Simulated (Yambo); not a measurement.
# TlCl (Pm-3m) in Yambo: convergence with bands in self energy

Aim: find how far bands in self energy must go before the results for TlCl settle, at PBEsol. This setting moves, with any that are tied to it; all else stays.

All numbers are computed with Yambo 5.3.0; they aren't measurements. Logs are shortened: lines on timing, memory, paths and dates and some standing lists are left out, and cuts for length are marked.

## (1) Starting point

The structure is cubic, space group Pm-3m (No. 221). The conventional cell has a = 3.834 Å, b = 3.834 Å, c = 3.834 Å, α = 90.00°, β = 90.00°, γ = 90.00°. Tl (site symmetry m-3m) has 8 Cl at 3.32 Å as nearest neighbours. Cl (site symmetry m-3m) is surrounded by 8 Tl at 3.32 Å.

## (2) With bands in self energy 34

The input, g0w03.in:

```
gw0
dyson
el_el_corr
rim_cut
HF_and_locXC
ppa
em1d
RandQpts= 1000000
RandGvec= 50 RL
EXXRLvcs= 90 Ry
VXCRLvcs= 90 Ry
Chimod= "HARTREE"
% BndsRnXp
 1 | 134 |
%
NGsBlkXp= 15 Ry
% LongDrXp
 1 | 1 | 1 |
%
PPAPntXp= 27.21138 eV
% GbndRnge
 1 | 34 |
%
GTermKind= "none"
DysSolver= "n"
ExtendOut
% QPkrange
 1 | 1 | 14 | 15 |
 3 | 3 | 14 | 15 |
%
```

The input, scf.in:

```
&CONTROL
  calculation = 'scf'
  prefix = 'pwscf'
  outdir = './tmp'
  pseudo_dir = './pseudo'
/
&SYSTEM
  ibrav = 0
  nat = 2
  ntyp = 2
  ecutwfc = 90
  nbnd = 21
  occupations = 'smearing'
  smearing = 'fd'
  degauss = 0.00367493
  force_symmorphic = .true.
/
&ELECTRONS
  conv_thr = 4d-10
  electron_maxstep = 120
  mixing_beta = 0.5
/
ATOMIC_SPECIES
Tl   204.3800 Tl.upf
Cl    35.4500 Cl.upf
CELL_PARAMETERS angstrom
   3.8340000000    0.0000000000    0.0000000000
   0.0000000000    3.8340000000    0.0000000000
   0.0000000000    0.0000000000    3.8340000000
ATOMIC_POSITIONS crystal
Tl     0.0000000000    0.0000000000    0.0000000000
Cl     0.5000000000    0.5000000000    0.5000000000
K_POINTS automatic
8 8 8 0 0 0
```

The input, nscf.in:

```
&CONTROL
  calculation = 'nscf'
  prefix = 'pwscf'
  outdir = './tmp'
  pseudo_dir = './pseudo'
/
&SYSTEM
  ibrav = 0
  nat = 2
  ntyp = 2
  ecutwfc = 90
  nbnd = 134
  occupations = 'fixed'
  force_symmorphic = .true.
/
&ELECTRONS
  conv_thr = 1d-08
  diago_full_acc = .true.
  diago_thr_init = 1d-06
/
ATOMIC_SPECIES
Tl   204.3800 Tl.upf
Cl    35.4500 Cl.upf
CELL_PARAMETERS angstrom
   3.8340000000    0.0000000000    0.0000000000
   0.0000000000    3.8340000000    0.0000000000
   0.0000000000    0.0000000000    3.8340000000
ATOMIC_POSITIONS crystal
Tl     0.0000000000    0.0000000000    0.0000000000
Cl     0.5000000000    0.5000000000    0.5000000000
K_POINTS automatic
4 4 4 0 0 0
```

Potentials or basis: PseudoDojo 0.4 SR PBEsol stringent.

Run with:

```bash
$ OMP_NUM_THREADS=1 pw.x -in scf.in > scf.out
$ OMP_NUM_THREADS=1 pw.x -in nscf.in > nscf.out
$ cd tmp/pwscf.save; p2y; mv SAVE ../..; cd ../..
$ OMP_NUM_THREADS=1 yambo
$ mkdir -p g0w03; ln -s $PWD/g0w00/ndb.pp* g0w03/
$ mkdir -p g0w03; ln -s $PWD/g0w00/ndb.RIM g0w03/
$ OMP_NUM_THREADS=1 yambo -F g0w03.in -J g0w03 -C g0w03_out
```

Yambo's report:

```text
[... sections 02.01 to 02.04 as in the set-up run ...]

  [02.05] Energies & Occupations
  ==============================

  [X] === General ===
  [X] Electronic Temperature                        :  0.000000  0.000000 [eV K]
  [X] Bosonic    Temperature                        :  0.000000  0.000000 [eV K]
  [X] Finite Temperature mode                       : no
  [X] El. density                                   :  0.49682E+24 [cm-3]
  [X] Fermi Level                                   :  6.511697 [eV]

  [X] === Gaps and Widths ===
  [X] Conduction Band Min                           :  1.941991 [eV]
  [X] Valence Band Max                              :  0.000000 [eV]
  [X] Filled Bands                                  :  14
  [X] Empty Bands                                   :   15  134
  [X] Direct Gap                                    :  1.941991 [eV]
  [X] Direct Gap localized at k                     :  3
  [X] Indirect Gap                                  :  1.941991 [eV]
  [X] Indirect Gap between kpts                     :  3  3
  [X] Last valence band width                       :  2.036891 [eV]
  [X] 1st conduction band width                     :  5.685980 [eV]

 [03] Transferred momenta grid and indexing
 ==========================================

 IBZ Q-points                                      :  10
 BZ  Q-points                                      :   64

 K/Q-points units:
 rlu = crystal or reduced units; cc = cartesian coordinates; iku = interal k-units

 Q [ 1]         [rlu]:  0.000000  0.000000  0.000000
 Q [ 2]         [rlu]:  0.000000  0.000000  0.250000
 Q [ 3]         [rlu]:  0.000000  0.000000 -0.500000
 Q [ 4]         [rlu]:  0.000000  0.250000  0.250000
 Q [ 5]         [rlu]:  0.000000  0.250000 -0.500000
 Q [ 6]         [rlu]:  0.000000 -0.500000 -0.500000
 Q [ 7]         [rlu]:  0.250000  0.250000  0.250000
 Q [ 8]         [rlu]:  0.250000  0.250000 -0.500000
 Q [ 9]         [rlu]:  0.250000 -0.500000 -0.500000
 Q [10]         [rlu]: -0.500000 -0.500000 -0.500000

 [04] Coloumb potential Random Integration (RIM)
 ===============================================

 Summary of Coulomb integrals for non-metallic bands |Q|[au] RIM/Bare

 Q [1] 0.100000E-4 0.984904 * Q [2] 0.216805 1.050352
 Q [4] 0.306608 1.048056 * Q [7] 0.375517 1.034451
 Q [3] 0.433610 1.019613 * Q [5] 0.484790 1.017752
 Q [8] 0.531061 1.015471 * Q [6] 0.613217 1.012155
 Q [9] 0.650414 1.010963 * Q [10] 0.751034 1.008585

 [05] Dipoles
 ============

  [05.01] Setup: observables and procedures
  =========================================

  [WF-Oscillators/G space/Transverse up loader] Normalization (few states)  min/max  :  0.18684E-16   1.0000

  [WR./g0w03//ndb.dipoles]--------------------------------------------------------
   Brillouin Zone Q/K grids (IBZ/BZ)                :   10   64   10   64
   RL vectors                                       :   6859 [WF]
   Fragmentation                                    : yes
   Electronic Temperature                           :  0.000000 [K]
   Bosonic    Temperature                           :  0.000000 [K]
   DIP band range                                   :    1  134
   DIP band range limits                            :  14  15
   DIP e/h energy range                             : -1.000000 -1.000000 [eV]
   RL vectors in the sum                            :   6859
   [r,Vnl] included                                 : yes
   Bands ordered                                    : yes
   Direct v evaluation                              : no
   Approach used                                    : G-space v
   Dipoles computed                                 : R V P [G-space]
   Wavefunctions                                    : Perdew, Burke & Ernzerhof SOL(X)+Perdew, Burke & Ernzerhof SOL(C)

 [06] Dynamic Dielectric Matrix (PPA)
 ====================================

 [07] Local Exchange-Correlation + Non-Local Fock
 ================================================

 [VXC] Plane waves :   5497
 [EXS] Plane waves :   5497

 QP @ state[ 1 ] K range:  1  1
 QP @ state[ 1 ] b range:  14  15
 QP @ state[ 2 ] K range:  3  3
 QP @ state[ 2 ] b range:  14  15

 [xc] Functional : Perdew, Burke & Ernzerhof SOL(X)+Perdew, Burke & Ernzerhof SOL(C)
 [xc] LIBXC used to calculate xc functional
  PP Number of Atomic Species                      :  2
  NLCC RL compoments                               :   43819
  PP Number of Atomic Species                      :  2
  NLCC RL compoments                               :   43819
 [WR./g0w03//ndb.HF_and_locXC]---------------------------------------------------
  Brillouin Zone Q/K grids (IBZ/BZ)                :   10   64   10   64
  RL vectors                                       :   6859 [WF]
  Fragmentation                                    : no
  Electronic Temperature                           :  0.000000 [K]
  Bosonic    Temperature                           :  0.000000 [K]
  Green`s function   wavefunctions                 : Perdew, Burke & Ernzerhof SOL(X)+Perdew, Burke & Ernzerhof SOL(C)
  Total number of QP states                        :   4
  Exchange RL vectors                              :   5497
  Exchange summation bands                         :  14
  RIM RL components                                :   57
  RIM random points                                :  1000000

 [xc] E_xc :  -17.54777 [Ha]
      E_xc :  -35.09554 [Ry]

  Local XC kind (lXC) : Perdew, Burke & Ernzerhof SOL(X)+Perdew, Burke & Ernzerhof SOL(C)
  Non-Local XC kind (nlXC) : Hartree-Fock

  Corrections @ K [1] :  [eV]
 <14|nlXC|14> = -18.01211 -0.32237E-16 <14|lXC|14> = -13.62813  0.000000
 <15|nlXC|15> = -4.542608  0.78778E-18 <15|lXC|15> = -9.112069  0.37763E-15

  Corrections @ K [3] :  [eV]
 <14|nlXC|14> = -17.39275 -0.18271E-16 <14|lXC|14> = -14.67623  0.18882E-15
 <15|nlXC|15> = -5.910866 -0.45569E-17 <15|lXC|15> = -9.463351  0.94408E-16

 [08] Dyson equation: Newton solver
 ==================================

  [08.01] G0W0 (W PPA)
  ====================

  [  GW  ] Bands range     :    1   34
  [GW/PPA] G damping       :  0.100000 [eV]

  QP @ state[ 1 ] K range:  1  1
  QP @ state[ 1 ] b range:  14  15
  QP @ state[ 2 ] K range:  3  3
  QP @ state[ 2 ] b range:  14  15

   Current Q-pt index             :  1
   :: PP condition fails/total    :  0.261775
   :: Time ordering fails/rest    :  0.499825
   :: Mean rel dev of PP cond     :  0.261769
   Current Q-pt index             :  2
   :: PP condition fails/total    :  0.254188
   :: Time ordering fails/rest    :  0.499499
   :: Mean rel dev of PP cond     :  0.254186
   Current Q-pt index             :  3
   :: PP condition fails/total    :  0.253673
   :: Time ordering fails/rest    :  0.500527
   :: Mean rel dev of PP cond     :  0.253669
   Current Q-pt index             :   4
   :: PP condition fails/total    :  0.255219
   :: Time ordering fails/rest    :  0.500155
   :: Mean rel dev of PP cond     :  0.255215
   Current Q-pt index             :   5
   :: PP condition fails/total    :  0.257003
   :: Time ordering fails/rest    :  0.500227
   :: Mean rel dev of PP cond     :  0.257000
   Current Q-pt index             :   6
   :: PP condition fails/total    :  0.262250
   :: Time ordering fails/rest    :  0.498043
   :: Mean rel dev of PP cond     :  0.262246
   Current Q-pt index             :   7
   :: PP condition fails/total    :  0.254611
   :: Time ordering fails/rest    :  0.499792
   :: Mean rel dev of PP cond     :  0.254607
   Current Q-pt index             :   8
   :: PP condition fails/total    :  0.256475
   :: Time ordering fails/rest    :  0.500493
   :: Mean rel dev of PP cond     :  0.256473
   Current Q-pt index             :   9
   :: PP condition fails/total    :  0.260664
   :: Time ordering fails/rest    :  0.499978
   :: Mean rel dev of PP cond     :  0.260661
   Current Q-pt index             :  10
   :: PP condition fails/total    :  0.254043
   :: Time ordering fails/rest    :  0.498631
   :: Mean rel dev of PP cond     :  0.254036

  [08.02] QP properties and I/O
  =============================

  Legend (energies in eV)
  - B  : Band       - Eo  : bare energy
  - E  : QP energy  - Z   : Renormalization factor
  - So : Sc(Eo)     - S   : Sc(E)
  - dSp: Sc derivative precision

  - lXC: Local XC (Perdew, Burke & Ernzerhof SOL(X)+Perdew, Burke & Ernzerhof SOL(C))
  -nlXC: non-Local XC (Hartree-Fock)

  QP [eV] @ K [1] (iku):  0.000000  0.000000  0.000000
   B=14 Eo= -1.54 E= -2.15 E-Eo= -0.61 Re(Z)=0.79 Im(Z)=-0.237089E-2 nlXC= -18.0121 lXC= -13.6281 So=  3.60338
   B=15 Eo=  7.63 E=  8.59 E-Eo=  0.96 Re(Z)=0.84 Im(Z)=-0.117187E-2 nlXC= -4.54261 lXC= -9.11207 So= -3.41975

  QP [eV] @ K [3] (iku):  0.000000  0.000000 -0.500000
   B=14 Eo=  0.00 E= -0.27 E-Eo= -0.27 Re(Z)=0.81 Im(Z)=-0.125292E-2 nlXC= -17.3927 lXC= -14.6762 So=  2.38472
   B=15 Eo=  1.94 E=  2.76 E-Eo=  0.82 Re(Z)=0.84 Im(Z)=-0.111409E-2 nlXC= -5.91087 lXC= -9.46335 So= -2.57508

  [WR./g0w03//ndb.QP]-------------------------------------------------------------
   Lattice constants                                :  7.245210  7.245210  7.245210
   Coulomb cutoff potential                         : none
   Electronic Temperature                           :  0.000000 [K]
   Bosonic    Temperature                           :  0.000000 [K]
   Green`s function   energies                      : Perdew, Burke & Ernzerhof SOL(X)+Perdew, Burke & Ernzerhof SOL(C)
   wavefunctions                                    : Perdew, Burke & Ernzerhof SOL(X)+Perdew, Burke & Ernzerhof SOL(C)
   PPA    diel. fun.  energies                      : Perdew, Burke & Ernzerhof SOL(X)+Perdew, Burke & Ernzerhof SOL(C)
   wavefunctions                                    : Perdew, Burke & Ernzerhof SOL(X)+Perdew, Burke & Ernzerhof SOL(C)
   QP tot states                                    :   4
   GW solver                                        : Newton
   GW approximation                                 : PPA
   PPA imaginary Energy                             :  27.21138 ev
   RIM G`s                                          :   57
   RIM random pts                                   :  1000000
   dS/dw steps                                      :  2
   dS/dw step                                       :  0.100000 ev
   X G`s                                            :   389 used
   X G`s                                            :   389 disk
   X bands                                          :    1  134
   X poles                                          :  100.0000 o/o
   X e/h E range                                    : -1.000000 -1.000000 ev
   X Hxc Kernel                                     : HARTREE
   X BZ energy Double Grid                          : no
   X Optical Averaged directions                    : none
   Sc/G bands                                       :    1   34
   Sc/G damping                                     :  0.100000 ev
   Sc bands terminator                              : no
   Sx RL components                                 :   5497

   QP @ state[ 1 ] K range                          :  1  1
   QP @ state[ 1 ] b range                          :  14  15
   QP @ state[ 2 ] K range                          :  3  3
   QP @ state[ 2 ] b range                          :  14  15
   GF energies kind                                 : Perdew, Burke & Ernzerhof SOL(X)+Perdew, Burke & Ernzerhof SOL(C)
   GF WF`s kind                                     : Perdew, Burke & Ernzerhof SOL(X)+Perdew, Burke & Ernzerhof SOL(C)
   Xs energies kind                                 : Perdew, Burke & Ernzerhof SOL(X)+Perdew, Burke & Ernzerhof SOL(C)
   Xs WF`s kind                                     : Perdew, Burke & Ernzerhof SOL(X)+Perdew, Burke & Ernzerhof SOL(C)
```

What came out:

```
Band gap on the k mesh, mean-field level          : 1.94 eV, direct
Quasiparticle gap                                 : 3.03 eV
Least direct quasiparticle gap                    : 3.03 eV
Quasiparticle gap at Γ                            : 10.74 eV
Band gap of the same states before the correction : 1.94 eV
```

## (3) With bands in self energy 54

The input, g0w04.in:

```
gw0
dyson
el_el_corr
rim_cut
HF_and_locXC
ppa
em1d
RandQpts= 1000000
RandGvec= 50 RL
EXXRLvcs= 90 Ry
VXCRLvcs= 90 Ry
Chimod= "HARTREE"
% BndsRnXp
 1 | 134 |
%
NGsBlkXp= 15 Ry
% LongDrXp
 1 | 1 | 1 |
%
PPAPntXp= 27.21138 eV
% GbndRnge
 1 | 54 |
%
GTermKind= "none"
DysSolver= "n"
ExtendOut
% QPkrange
 1 | 1 | 14 | 15 |
 3 | 3 | 14 | 15 |
%
```

scf.in is that of step 2.

nscf.in is that of step 2.

Potentials or basis: PseudoDojo 0.4 SR PBEsol stringent.

Run with:

```bash
$ OMP_NUM_THREADS=1 pw.x -in scf.in > scf.out
$ OMP_NUM_THREADS=1 pw.x -in nscf.in > nscf.out
$ cd tmp/pwscf.save; p2y; mv SAVE ../..; cd ../..
$ OMP_NUM_THREADS=1 yambo
$ mkdir -p g0w04; ln -s $PWD/g0w00/ndb.pp* g0w04/
$ mkdir -p g0w04; ln -s $PWD/g0w00/ndb.RIM g0w04/
$ OMP_NUM_THREADS=1 yambo -F g0w04.in -J g0w04 -C g0w04_out
```

Results (log left out):

```
Band gap on the k mesh, mean-field level          : 1.94 eV, direct
Quasiparticle gap                                 : 3.16 eV
Least direct quasiparticle gap                    : 3.16 eV
Quasiparticle gap at Γ                            : 10.76 eV
Band gap of the same states before the correction : 1.94 eV
```

## (4) With bands in self energy 94

The input, g0w05.in:

```
gw0
dyson
el_el_corr
rim_cut
HF_and_locXC
ppa
em1d
RandQpts= 1000000
RandGvec= 50 RL
EXXRLvcs= 90 Ry
VXCRLvcs= 90 Ry
Chimod= "HARTREE"
% BndsRnXp
 1 | 134 |
%
NGsBlkXp= 15 Ry
% LongDrXp
 1 | 1 | 1 |
%
PPAPntXp= 27.21138 eV
% GbndRnge
 1 | 94 |
%
GTermKind= "none"
DysSolver= "n"
ExtendOut
% QPkrange
 1 | 1 | 14 | 15 |
 3 | 3 | 14 | 15 |
%
```

scf.in is that of step 3.

nscf.in is that of step 3.

Run with:

```bash
$ OMP_NUM_THREADS=1 pw.x -in scf.in > scf.out
$ OMP_NUM_THREADS=1 pw.x -in nscf.in > nscf.out
$ cd tmp/pwscf.save; p2y; mv SAVE ../..; cd ../..
$ OMP_NUM_THREADS=1 yambo
$ mkdir -p g0w05; ln -s $PWD/g0w00/ndb.pp* g0w05/
$ mkdir -p g0w05; ln -s $PWD/g0w00/ndb.RIM g0w05/
$ OMP_NUM_THREADS=1 yambo -F g0w05.in -J g0w05 -C g0w05_out
```

Results (log left out):

```
Band gap on the k mesh, mean-field level          : 1.94 eV, direct
Quasiparticle gap                                 : 3.27 eV
Least direct quasiparticle gap                    : 3.27 eV
Quasiparticle gap at Γ                            : 10.79 eV
Band gap of the same states before the correction : 1.94 eV
```

## (5) With bands in self energy 134

The input, g0w01.in:

```
gw0
dyson
el_el_corr
rim_cut
HF_and_locXC
ppa
em1d
RandQpts= 1000000
RandGvec= 50 RL
EXXRLvcs= 90 Ry
VXCRLvcs= 90 Ry
Chimod= "HARTREE"
% BndsRnXp
 1 | 134 |
%
NGsBlkXp= 15 Ry
% LongDrXp
 1 | 1 | 1 |
%
PPAPntXp= 27.21138 eV
% GbndRnge
 1 | 134 |
%
GTermKind= "none"
DysSolver= "n"
ExtendOut
% QPkrange
 1 | 1 | 14 | 15 |
 3 | 3 | 14 | 15 |
%
```

scf.in is that of step 4.

nscf.in is that of step 4.

Run with:

```bash
$ OMP_NUM_THREADS=1 pw.x -in scf.in > scf.out
$ OMP_NUM_THREADS=1 pw.x -in nscf.in > nscf.out
$ cd tmp/pwscf.save; p2y; mv SAVE ../..; cd ../..
$ OMP_NUM_THREADS=1 yambo
$ mkdir -p g0w01; ln -s $PWD/g0w00/ndb.pp* g0w01/
$ mkdir -p g0w01; ln -s $PWD/g0w00/ndb.RIM g0w01/
$ OMP_NUM_THREADS=1 yambo -F g0w01.in -J g0w01 -C g0w01_out
```

Results (log left out):

- Band gap on the k mesh, mean-field level: 1.94 eV, direct
- Quasiparticle gap: 3.32 eV
- Least direct quasiparticle gap: 3.32 eV
- Quasiparticle gap at Γ: 10.82 eV
- Band gap of the same states before the correction: 1.94 eV

## (6) The series at a glance

```csv
bands in self energy,quasiparticle gap at the points computed (eV)
34,3.029
54,3.161
94,3.270
134,3.319
```

Against the tightest run, the quasiparticle gap at the points computed stays within 0.05 eV from 94 on. The tightest run that finished is the yardstick and may itself not be fully converged.

Caveats: this version prints the column dSc/dw multiplied by 27.2; spin-orbit coupling is left out, which as a rule narrows the gap of such compounds by several tenths of an eV.

Run times: 4 timed runs behind this (inputs of 2 atoms) needed 38 s to 2.2 min of wall time each, on one thread of Intel Xeon 6975P-C (Granite Rapids). The hosts were shared with other jobs. The ground-state runs before Yambo's aren't counted.
